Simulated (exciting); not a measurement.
Wanted: the native input for an exciting sodium run.

- Task: band structure
- Functional: AM05
- Potentials or basis: all-electron LAPW+lo, shipped species files, valence relativity iora*
- rgkmax: 8
- k mesh: 10 × 10 × 6
- Occupations: methfessel-paxton-2, width 0.136 eV
- Spin: no spin polarisation
- outputlevel: low
- gmaxvr (cutoff of density and potential): 14 1/bohr
- lmaxapw (and lmaxmat): 10
- lmaxvr: 8
- nempty: 18
- Valence relativity: iora*
- epsengy: 1e-05 Ha
- epspot: 1e-05 Ha
- maxscl: 60
- Muffin-tin radii: W 2.3, Ti 2.0 bohr

The system is TiW.

```xyz
2
Lattice="1.5272 -2.1606 0.0000 1.5272 2.1606 0.0000 0.0000 0.0000 4.2817" Properties=species:S:1:pos:R:3 pbc="T T T"
W     1.5272    0.0000    2.1409
Ti    0.0000    0.0000    0.0000
```

The cell comes from a database or a generator and needn't be the stable form of this composition.

The cell isn't the ideal one: volume scaled by 0.88.

One way to write it, as run:

input.xml

```xml
<input>
  <title>TiW</title>
  <structure speciespath="./" tshift="false" cartesian="true">
    <crystal scale="1.88972612463">
      <basevect>1.527241333200 -2.160579948200 0.000000000000</basevect>
      <basevect>1.527241333200 2.160579948200 0.000000000000</basevect>
      <basevect>0.000000000000 0.000000000000 4.281724713900</basevect>
    </crystal>
    <species speciesfile="W.xml" rmt="2.3">
      <atom coord="2.886067845956 0.000000000000 4.045643525156"/>
    </species>
    <species speciesfile="Ti.xml" rmt="2">
      <atom coord="0.000000000000 0.000000000000 0.000000000000"/>
    </species>
  </structure>
  <groundstate do="fromscratch" ngridk="10 10 6" rgkmax="8" gmaxvr="14" lmaxapw="10" lmaxmat="10" lmaxvr="8" stype="Methfessel-Paxton 2" swidth="0.00499791" nempty="18" ValenceRelativity="iora*" epsengy="1e-05" epspot="1e-05" maxscl="60" outputlevel="low">
    <libxc exchange="XC_GGA_X_AM05" correlation="XC_GGA_C_AM05"/>
  </groundstate>
  <properties>
    <bandstructure>
      <plot1d>
        <path steps="60">
          <point coord="0 0 0" label="G"/>
          <point coord="0.3749150209 0.3749150209 0" label="X"/>
          <point coord="0 0.5 0" label="S"/>
          <point coord="0 0.5 0.5" label="R"/>
          <point coord="0.3749150209 0.3749150209 0.5" label="A"/>
          <point coord="0 0 0.5" label="Z"/>
          <point coord="0 0 0" label="G"/>
          <point coord="-0.5 0.5 0" label="Y"/>
          <point coord="-0.3749150209 0.6250849791 0" label="X1"/>
          <point coord="-0.3749150209 0.6250849791 0.5" label="A1"/>
          <point coord="-0.5 0.5 0.5" label="T"/>
          <point coord="-0.5 0.5 0" label="Y" breakafter="true"/>
          <point coord="0 0 0.5" label="Z"/>
          <point coord="-0.5 0.5 0.5" label="T"/>
        </path>
      </plot1d>
    </bandstructure>
  </properties>
</input>
```

Potentials or basis: all-electron LAPW+lo, shipped species files, valence relativity iora*.

Launch:

```bash
$ OMP_NUM_THREADS=1 exciting_smp
```

It gave:

The band gap on the k mesh is none (metal or under the smearing width) and the density of states at the Fermi level is 2.37 states/eV per cell.

Caveat: spin-orbit coupling is left out, which moves the levels of the heavy elements.

Wall time 93 s on 1 thread of Intel(R) Xeon(R) 6975P-C (Granite Rapids) (shared host), peak memory 0.13 GiB.
